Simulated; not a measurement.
# Mo2N (R-3m): a series of runs

One crystal, Mo2N, is run at these levels: PBEsol; tasks: density of states, phonons.

Program: an electronic-structure code. These are calculated values, not measurements. Logs are shortened: lines on timing, memory, paths and dates and some standing lists are left out, and cuts for length are marked.

**1. The crystal as given**

It takes space group R-3m (No. 166, trigonal). Conventional cell: a = 2.882 Å, b = 2.882 Å, c = 15.006 Å, α = 90.00°, β = 90.00°, γ = 120.00°. Around Mo (site symmetry 3m) lie 3 N at 2.15 Å. N (site symmetry -3m) has 6 Mo at 2.15 Å as nearest neighbours.

The cell comes from a database or a generator and needn't be the stable form of this composition.

**2. Density of states, PBEsol**

File input.yaml:

```yaml
crystal:
  lattice:
    - [1.4407811828, 0.8318354037, 5.0020960731]
    - [-1.4407811828, 0.8318354037, 5.0020960731]
    - [0.0, -1.6636708075, 5.0020960731]
  atoms:
    - { symbol: Mo, position: [0.75710852, 0.75710852, 0.75710852] }
    - { symbol: Mo, position: [0.24289148, 0.24289148, 0.24289148] }
    - { symbol: "N", position: [0.0, 0.0, 0.0] }
kpoints:
  mp_grid: { grid: [11, 11, 11] }
scf:
  occupations: { method: fermi_dirac, width: 0.05 }
hamiltonian:
  xc: pbesol
  pseudopotentials: { kind: all_electron, datasets: crystal }
output:
  forces: true
  stress: true
  eigenvalues: true
  dos: { projected: false, de: 0.1, e_range: [-10, 6] }
```

Potentials or basis: all-electron PAW datasets made for the crystal.

Command:

```bash
$ dft run input.yaml --threads 2 --pin off --max-ram 8192MiB --backend cpu --events-out ev --progress --plain --runs-dir out
```

What it wrote:

```text
Warning: RAYON_NUM_THREADS=2 ignored (pool sized by the plan → 2); use --threads N
basis.fft_grid_basis auto: the FFT boxes are laid along the combinations [[1, 0, -1], [0, 1, -1], [0, 0, 1]] of the cell's own vectors, 2.882, 2.882 and 5.272 Å long. The dense box has 20×20×36 points. Along the cell's own vectors, as sized, it would have 36×36×36, 3.24 times as many. Of the 12 symmetry operations that the crystal satisfies within crystal.symmetry.tolerance (time reversal apart; of a slab, those that keep its plane) the dense box along the cell's own vectors carries 12, and the one as laid loses 8 of those. basis.fft_grid_basis: typed keeps the cell's own vectors: state it where this run's energies or levels are differenced outside the engine with another run's, or held beside a run that keeps those vectors.
hamiltonian.pseudopotentials.datasets: crystal makes datasets for this crystal and solves the spheres of its atoms anew in each pass: cutoff 380.0 eV, the density's 1520.0 eV; for an error of 0.50 meV an atom under PBE, 1.5 meV for the cell; an energy difference from a run of another recipe may be off by several times the error for the cell, under r2SCAN by more, where some 0.1 meV an atom stays at smaller errors; N in spheres of 0.963 Å, 5 of its electrons in bands; Mo in spheres of 1.175 Å, 14 of its electrons in bands
band count auto-derived: 25 (N_el = 33.0; filled up to band 17; 21 by the electrons, moments and atoms)
Engine: dft, aarch64-unknown-linux-gnu
Pseudopotentials: kind: all_electron
Pseudopotential: Mo, paw, valence charge 14, recommended cutoff 380 eV (normal), crystal/all_electron/pbesol/scalar/gaussian/Mo, Koelling and Harmon's equation, gaussian nucleus
Pseudopotential: N, paw, valence charge 5, recommended cutoff 380 eV (normal), crystal/all_electron/pbesol/scalar/gaussian/N, Koelling and Harmon's equation, gaussian nucleus
Functional definition: PBEsol
  exchange = pbesol_x
  correlation = pbesol_c
Crystal: 3 atoms, lattice volume = 35.970 Å³
Basis set: ecut = 380 eV, 609 PW (Γ), FFT grids on a1−a3, a2−a3, a3, exchange–correlation on 40×40×72 points (8 copies of the dense FFT grid, shifted against one another)
Bands: 25, of which v1, the nominal top of the filled ones, is band 17 counted from 1 (16 counted from 0)
Symmetry: 12 space group operations
Space group: R-3m (ITA 166), of the structure as read, at distance tolerance 3.3e-5 Å
k-points: 146 of 1331
Non-local potential: Mo, projectors of the file, l = 0: 2, l = 1: 2, l = 2: 2
Non-local potential: N, projectors of the file, l = 0: 1, l = 1: 2
PAW form: soft (Blöchl's): semilocal exchange-correlation on the pseudo side does not see the compensation charge
PAW one-centre angular grid: Mo, 590 points (default); XC on its mesh's 1831 points in the sphere
PAW one-centre angular grid: N, 110 points (default); XC on its mesh's 1943 points in the sphere
Initial density: superposition of atomic densities (neutral atoms: chi_scale 0, normalization atom)
Initial wavefunctions: pseudopotential atomic-orbital guess
Functional: x = pbesol(κ = 0.804, μ = 0.12345679012345678), c = pbesol(β = 0.046)
iter 1 solved again at ethr=3.95e-2 eV; its pass at ethr=1.00e-1 eV (dr2=1.30e1 eV) is discarded
SCF iter   1: F=—  HF=-221727.606758 eV  |F-HF|=—  |Δ(HF+E_count)|=         —  Δρ=1.77e-1  dr2=1.32e1  ethr=3.95e-2  ⟨swp⟩=2.1  Hψ=18843  notcnv=0
preconditioner: auto → Kerker (q_TF=auto, 2.689 Å⁻¹)  [metal: Δε(μ)=0.007 eV  Ē_g=10.931 eV  σ=0.050 eV  W_gap=0.03  n_scr=16 (ndim 8)  ℏωp=25.5 eV  f_vac=0.000  D(μ)=2.26/eV (n_scr^D=28)]
SCF iter   2: F=—  HF=-221724.778402 eV  |F-HF|=—  |Δ(HF+E_count)|=    2.83e0  Δρ=6.19e-2  dr2=1.44e0  ethr=3.95e-2  ⟨swp⟩=2.6  Hψ=7425  notcnv=0
SCF iter   3: F=—  HF=-221724.361886 eV  |F-HF|=—  |Δ(HF+E_count)|=   4.17e-1  Δρ=2.86e-2  dr2=2.29e-1  ethr=4.37e-3  ⟨swp⟩=3.2  Hψ=8818  notcnv=0  defer=3
iter 4 solved again at ethr=6.23e-5 eV; its pass at ethr=6.94e-4 eV (dr2=2.05e-2 eV) is discarded
SCF iter   4: F=—  HF=-221724.350132 eV  |F-HF|=—  |Δ(HF+E_count)|=   1.18e-2  Δρ=8.55e-3  dr2=2.07e-2  ethr=6.23e-5  ⟨swp⟩=2.0  Hψ=16306  notcnv=0
SCF iter   5: F=—  HF=-221724.348227 eV  |F-HF|=—  |Δ(HF+E_count)|=   1.91e-3  Δρ=1.64e-3  dr2=1.32e-3  ethr=6.23e-5  ⟨swp⟩=2.4  Hψ=7003  notcnv=0  defer=3
SCF iter   6: F=—  HF=-221724.348758 eV  |F-HF|=—  |Δ(HF+E_count)|=   5.31e-4  Δρ=4.22e-4  dr2=1.33e-4  ethr=3.99e-6  ⟨swp⟩=2.5  Hψ=8271  notcnv=0  defer=1
SCF iter   7: F=—  HF=-221724.348733 eV  |F-HF|=—  |Δ(HF+E_count)|=   2.51e-5  Δρ=1.61e-4  dr2=2.32e-5  ethr=4.03e-7  ⟨swp⟩=2.5  Hψ=6265  notcnv=0
SCF iter   8: F=—  HF=-221724.348728 eV  |F-HF|=—  |Δ(HF+E_count)|=   4.14e-6  Δρ=2.87e-5  dr2=3.87e-7  ethr=7.02e-8  ⟨swp⟩=3.0  Hψ=6916  notcnv=0
SCF iter   9: F=-221724.348728 eV  HF=-221724.348728 eV  |F-HF|=7.86e-9  |Δ(HF+E_count)|=   8.77e-8  Δρ=7.48e-6  dr2=1.46e-8  ethr=1.17e-9  ⟨swp⟩=3.0  Hψ=7305  notcnv=0
SCF 1 converged in 9 iterations: F = -221724.348730 eV  dr2 = 1.46e-8
  Residual-converged pass: ⟨swp⟩=3.2  Hψ=8192  notcnv=0  max |occ|·‖R‖ = 6.4e-6 eV (tolerance 6.5e-6 eV)  dr2=1.48e-8  dr2_onsite=7.74e-9  max |Δocc| = 2.1e-9
SCF converged after 9 iterations
Free energy (F): -221724.348730 eV
Harris-Foulkes:  -221724.348730 eV  (|F-HF|=7.86e-9)
Internal energy: -221724.335132 eV  (E = F + TS)
E sigma→0 (E₀):  -221724.341931 eV
Entropy (-TS):   -0.013598 eV (-4.533 meV/atom)
Past the cutoff: the bands carry plane waves up to 1.75 times it, of which those up to 1.5 times it add -0.000136 eV an atom, each by itself; the spheres take 0.000121 eV an atom off the energy for waves past 1.75 times it
By the cutoff:   a pressure is off by up to 0.006 GPa (1.2 times the spheres' own share and the shells' term, over an atom's volume, and 0.004 GPa: a bound that held against runs at twice the plane waves)
Past the cutoffs: a stress includes 0.0014 GPa for waves and charges beyond them, in addition to the slope of what the spheres take
In the spheres:  the bands' charges fall short by 1.8e-6 e at most (sound up to 1e-3)
Fermi energy:    22.685460 eV
--- Per-component energies (eV) ---
  E_band       = -11.690033
  E_kinetic    = 851.648914
  E_local      = -1229.282968  (includes V_loc(G=0)·N_el)
  E_nonlocal   = 65.219873
  E_hartree    = 615.160260
  E_xc         = -339.794982
  E_vxc        = -444.492664  (∫ρ·V_xc dr)
  E_paw        = -222797.136359  (= ΣΔE_a)
  E_vpaw       = -5152.399488  (= ΣTr[D̂ρ^β])
  E_ewald      = -3557.448498
  E_smearing   = -0.013598  (= −TS)
  E_closure    = 4667.298629  (closes the sum)
  Σ components = -221724.348730   (vs F -221724.348730, Δ=0.00e0)
  The terms above E_closure are by the made datasets' own strengths, without shells solved beside the bands.
--- Forces (eV/Å), atoms counted from 1 ---
  atom   1  Mo     0.00000000     0.00000000    -0.27961801
  atom   2  Mo    -0.00000000    -0.00000000     0.27961801
  atom   3  N     -0.00000000    -0.00000000     0.00000000
  max |Σ_I F_I| component: 5.55e-17 eV/Å
--- Stress (GPa, compression-positive) ---
       -5.539536       0.000000      -0.000000
        0.000000      -5.539536       0.000000
       -0.000000       0.000000      -9.955736
  P = ⅓ Tr σ = -7.0116 GPa (-70.116 kbar)
--- Band table (eV; the first three rows and the last of 146) ---
  k-point 0: bands = ["-38.7010", "-38.5587", "-13.3125", "-12.3489", "-12.3331", "-12.3331", "-12.2276", "-12.2276", "5.9087", "14.9343", "17.6119", "17.6119", "18.6159", "20.8975", "21.2193", "21.2193", "22.2472", "23.1564", "23.1564", "23.6406", "23.6406", "26.3359"]
  k-point 1: bands = ["-38.6884", "-38.5516", "-13.2807", "-12.4312", "-12.3497", "-12.3301", "-12.3068", "-12.2448", "5.9957", "15.1084", "17.1262", "17.6370", "18.9599", "20.9216", "21.0619", "21.3995", "21.6172", "23.0566", "23.1864", "23.8012", "24.1707", "26.1453"]
  k-point 2: bands = ["-38.6538", "-38.5330", "-13.1909", "-12.6220", "-12.5169", "-12.3936", "-12.3513", "-12.2909", "6.2160", "15.5079", "16.3899", "17.6636", "19.2304", "20.3823", "20.9268", "21.1599", "21.8417", "23.1753", "23.1932", "23.9649", "25.2417", "26.0819"]
  k-point 145: bands = ["-38.6577", "-38.5830", "-12.9646", "-12.7291", "-12.3741", "-12.3398", "-12.3053", "-12.2549", "6.1617", "14.8233", "17.5096", "17.8104", "18.7282", "20.1484", "20.8069", "21.4675", "22.0801", "22.2856", "23.4034", "24.0056", "24.6117", "26.3893"]
```

It took 11 s on 2 threads of Arm Neoverse V2, shared host; peak memory 0.76 GiB.

Results:

| Quantity | Value |
| --- | --- |
| Free energy | -221724.3487 eV |
| Pressure | -7.0 GPa |
| Largest force | 0.280 eV/Å |
| Band gap on the k mesh | none (metal or under the smearing width) |

Forces in eV/Å, atoms in the order of the input:
```
Mo   0.000  0.000 -0.280
Mo   0.000  0.000  0.280
N    0.000  0.000  0.000
```

Stress tensor (GPa, compression positive):
```
-5.54  0.00  0.00
 0.00 -5.54  0.00
 0.00  0.00 -9.96
```

Levels at points of the mesh, in eV from the Fermi level:
```tsv
k point	band 14	band 15	band 16	band 17	band 18	band 19
(0.00, 0.00, 0.00)	-1.79	-1.47	-1.47	-0.44	0.47	0.47
```

States per cell in windows of 0.5 eV (zero at the Fermi level; states under -8 eV left out):
```
from (eV)  total
     -8.0   0.66
     -7.5   1.11
     -7.0   1.73
     -6.5   0.72
     -6.0   0.67
     -5.5   0.82
     -5.0   0.27
     -4.5   0.31
     -4.0   0.89
     -3.5   0.91
     -3.0   1.54
     -2.5   1.04
     -2.0   1.15
     -1.5   1.18
     -1.0   1.01
     -0.5   0.84
      0.0   0.91
      0.5   0.92
      1.0   0.74
      1.5   1.36
      2.0   1.57
      2.5   1.64
      3.0   1.62
      3.5   1.13
      4.0   1.10
      4.5   0.74
      5.0   0.29
      5.5   0.24
```

Caveat: the program warned that the printed levels may be off, so bands, gaps and densities of states are rough; the density of states is complete only up to the lowest level of the last band computed.

**3. Phonons, PBEsol**

Changes to input.yaml since step 2:

```diff
@@ -15,7 +15,6 @@
   xc: pbesol
-  pseudopotentials: { kind: all_electron, datasets: crystal }
-output:
-  forces: true
-  stress: true
-  eigenvalues: true
-  dos: { projected: false, de: 0.1, e_range: [-10, 6] }
+  pseudopotentials: { kind: all_electron, lapw: { basis_error: 0.002 } }
+output: {}
+phonons:
+  method: fd
+  supercell: [1, 1, 1]
```

Potentials or basis: all-electron LAPW, scalar-relativistic.

Command:

```bash
$ dft run input.yaml --threads 2 --pin off --max-ram 8192MiB --backend cpu --events-out ev --progress --plain --runs-dir out
```

What it wrote:

```text
Warning: RAYON_NUM_THREADS=2 ignored (pool sized by the plan → 2); use --threads N
LAPW: plane waves up to 9.304 Å⁻¹, error target 2.0e-3 eV per atom; small_component_spin mean_spin; N in spheres of 0.931 Å, 7 of its electrons in bands, Dirac shells []; Mo in spheres of 1.151 Å, 32 of its electrons in bands, Dirac shells [] (how accurate: hamiltonian.pseudopotentials.lapw.basis_error, Limitations)
[... 2 set-up lines as earlier in the session ...]
Pseudopotential: Mo, LAPW, valence charge 32, lapw/all_electron/scalar/gaussian/Mo, Koelling and Harmon's equation, gaussian nucleus
Pseudopotential: N, LAPW, valence charge 7, lapw/all_electron/scalar/gaussian/N, Koelling and Harmon's equation, gaussian nucleus
[... 1 set-up line as earlier in the session ...]
[... 97 lines left out ...]
  k-point 145: bands = ["-450.1726", "-450.1726", "-353.9729", "-353.1412", "-353.1412", "-353.1412", "-353.1412", "-353.1368", "-353.1368", "-195.3170", "-195.3170", "-195.3170", "-195.3170", "-195.2962", "-195.2962", "-195.2962", "-195.2962", "-195.2899", "-195.2899", "-38.6577", "-38.5830", "-12.9645", "-12.7291", "-12.3741", "-12.3398", "-12.3053", "-12.2549", "6.1617", "14.8233", "17.5096", "17.8105", "18.7283", "20.1484", "20.8071", "21.4676", "22.0803", "22.2858", "23.4034", "24.0056", "24.6118", "26.3894", "26.6680", "27.8448"]
--- Phonons: 3 displaced members + reference (amplitude 0.01 Å, Σ member SCF iterations 26) ---
  symmetry images taken by strict's conditions (phonons.symmetry_images: auto; settled by no image being taken that strict refuses)
  ASR residual: 1.776e-3 → 0.000e0 eV/Å²; symmetrization residual: 5.112e-4 eV/Å²
  largest component of a force at the reference: 2.8e-1 eV/Å
  ASR residual per site (eV/Å²): 1.11e-3 1.11e-3 1.78e-3
  Γ frequencies (cm⁻¹): 0.00 0.00 0.00 131.03 131.03 300.51 374.82 374.82 601.71
  density of states and harmonic sums: on the 25×25×25 q-mesh, interpolated from the force constants of a 1×1×1 supercell (no non-analytic term)
  largest difference from the sums on the solved wave vectors: F 5.00e-1 eV, S 7.58e-4 and C_V 2.58e-4 eV/K
  zero-point energy: 0.136184 eV/cell   skipped modes (ω ≤ 0): 3   left out of the sums: 2.13e-5 of the cell's modes: C_V's classical limit lies that fraction below 3 k_B per atom; for a crystal, a wire or a layer, F and S can be off by more, and a phonons.interpolated_qmesh denser along its periods is the remedy for the sampling
```

It took 6.7 min on 2 threads of Arm Neoverse V2, shared host; peak memory 1.3 GiB.

Results:

```yaml
Free_energy: -221724.3469 eV
Largest_force: 0.280 eV/Å
Band_gap_on_the_k_mesh: none (metal or under the smearing width)
Highest_phonon_frequency_at_Γ: 602 cm⁻¹
```

Forces on the atoms (eV/Å):
```
Mo   0.000  0.000 -0.280
Mo   0.000  0.000  0.280
N    0.000  0.000  0.000
```

Phonon frequencies in cm⁻¹ (negative: imaginary):
| q point | frequencies |
| --- | --- |
| (0.000, 0.000, 0.000) | 0 0 0 131 131 301 375 375 602 |

Caveat: a metal's response needs a denser mesh.
